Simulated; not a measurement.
The system is SrCo2As2.

```xyz
5
Lattice="-1.9908 1.9908 5.7244 1.9908 -1.9908 5.7244 1.9908 1.9908 -5.7244" Properties=species:S:1:pos:R:3 pbc="T T T"
Sr    0.0000    0.0000    0.0000
As    0.0000    0.0000    7.4262
As    0.0000    0.0000    4.0226
Co    1.9908    0.0000    2.8622
Co    0.0000    1.9908    2.8622
```

The cell is a database's computed one.

Base run:

```yaml
Program: an electronic-structure code
Functional: PBE
Potentials_or_basis: built-in PAW
Cutoff: "420 eV (not typed: the program's choice for these potentials)"
k_mesh: 8 × 8 × 8
Occupations: fermi-dirac, width 0.05 eV
Spin: collinear spin, ferromagnetic start
Starting_moments: "[0.0, 0.0, 0.0, 0.5, 0.5] μB"
Fixed_moment: 1 μB
```

Its results: pressure 2.1 GPa; site moments Sr +0.00; As -0.00; Co +0.51 μB; largest force 0.570 eV/Å.

**Question.** The run is repeated on the same cell with these changes: fixed moment from 1 μB to 8 μB; moments at the start from [0.0, 0.0, 0.0, 0.5, 0.5] to [0.0, 0.0, 0.0, 4.0, 4.0]. What comes out?

**Answer.** Pressure 20.5 GPa; site moments Sr +0.40; As +0.38; Co +2.41 μB; largest force 2.572 eV/Å.

Caveats: the total moment is fixed, so each spin has its own Fermi level; the thresholds are loose for stress; forces of over 1 eV/Å show positions far from the minimum, so gaps and moduli don't describe the material at rest (some runs).

Of two timed runs behind this (PBE single point; inputs of 5 atoms), the shorter needed 22 s of wall time and the longer 31 s, on 2 threads of Arm Neoverse V2. Launch command: `dft run input.yaml --threads 2 --pin off --max-ram 5632MiB --backend cpu --events-out ev --progress --plain --runs-dir out`. The hosts were shared with other jobs. The program was a development build.
